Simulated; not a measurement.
A plane-wave DFT run (scalar-relativistic PAW potentials unless the input names others): input and command.

```yaml
crystal:
  lattice:
    - [5.0432556538, 0.0, 0.0]
    - [0.0, 5.0432556538, 0.0]
    - [0.0, 0.0, 5.0432556538]
  atoms:
    - { symbol: Li, position: [0.0, 0.5, 0.5] }
    - { symbol: Li, position: [0.5, 0.0, 0.5] }
    - { symbol: Li, position: [0.5, 0.5, 0.0] }
    - { symbol: In, position: [0.0, 0.0, 0.0] }
basis:
  ecutwfc: "30 meV"
kpoints:
  mp_grid: { grid: [8, 8, 8] }
hamiltonian:
  xc: pbe
scf:
  occupations: { method: gaussian, width: 0.1 }
  max_iter: 100
output:
  forces: true
  eigenvalues: true
  stress: true
```

```bash
dft run input.yaml --threads 1 --pin off --max-ram 1331MiB --backend cpu --events-out ev --progress --plain --runs-dir out
```

Task: What will the program do with this input?

Result: The program refuses it, because of a cutoff in the wrong unit (basis.ecutwfc: 420 → "30 meV"). With the sound run's settings it is accepted.

Abridged log:
```
Error: inconsistent input (basis.ecutwfc, kpoints): the smallest per-k basis holds n_pw = 0 plane waves (k-point 1, counted from 0 among those solved) but the deck needs at least 12 band(s) per channel, and no run solves more bands than the smallest per-k basis has plane waves; raise basis.ecutwfc until the smallest per-k basis, which caps the automatic band count, holds at least 12 plane waves
```